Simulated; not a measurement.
**How much do the gradients of ZnH₂S₂O₈ depend on the method?**

Cell: a computed structure from the Materials Project (it need not be an observed phase), taken as it stands.

Space group P2_1/c (No. 14); a = 4.9761, b = 8.3772, c = 8.3146 Å, β = 117.13°.

```csv
site,Wyckoff,site symmetry,x,y,z
Zn,2a,-1,0.0000,0.5000,0.5000
H,4e,1,0.5565,0.9794,0.3432
S,4e,1,0.3387,0.6765,0.2797
O11,4e,1,0.0840,0.6230,0.3084
O13,4e,1,0.6970,0.1546,0.7788
O17,4e,1,0.6332,0.8496,0.9373
O21,4e,1,0.6697,0.4164,0.8860
```

One atom of each set is listed.

First run. Method: Kohn–Sham DFT, PBE, plane waves and PAW, scalar-relativistic, 420 eV cutoff, Γ-centred 6×3×4 k-points, Fermi–Dirac smearing 0.02 eV.

| site | V_zz (10²¹ V/m²) | η |
| --- | --- | --- |
| Zn | 3.21 | 0.11 |
| H | 2.66 | 0.18 |
| S | 3.24 | 0.23 |
| O11 | 14.11 | 0.12 |
| O13 | 14.36 | 0.35 |
| O17 | 14.17 | 0.28 |
| O21 | 15.05 | 0.92 |

Second run. The same atoms and settings, except that the functional is r2SCAN and the cutoff is 500 eV.

Task: What does the second run give?

Result: 

| site | V_zz | η | change of V_zz |
| --- | --- | --- | --- |
| Zn | 3.22 | 0.11 | +0.01 |
| H | 2.56 | 0.19 | -0.10 |
| S | 3.50 | 0.23 | +0.26 |
| O11 | 14.50 | 0.10 | +0.39 |
| O13 | 14.77 | 0.33 | +0.41 |
| O17 | 14.56 | 0.27 | +0.39 |
| O21 | 15.48 | 0.93 | +0.43 |

The largest change of V_zz is on O21, from 15.05 to 15.48. In per cent, |V_zz| changes by 0 on Zn, -4 on H, +8 on S, +3 on O (all sites that start above 0.5).

For the first run: The largest force is 0.3 eV/Å, so the atoms aren't at the calculated equilibrium and relaxing them would move these values.
For the second run: At this cell the principal stresses reach 5 GPa in size with r2SCAN, which can matter for small gradients. The largest force is 0.5 eV/Å, so the atoms aren't at the calculated equilibrium and relaxing them would move these values. With these PAW files V_zz is typically within 2 to 3 % of all-electron values, but misses above 10 % occur on Zn.

Time and hardware: of two timed runs behind this (inputs of 26 atoms), the shorter took 74 s of wall time and the longer 2.5 min, on one thread of Arm Neoverse V2. Launch command: `dft run input.yaml --threads 1 --pin off --max-ram 2560MiB --backend cpu --events-out ev --progress --plain --runs-dir out`. The hosts were shared, so the times are rough. The program was a development build.
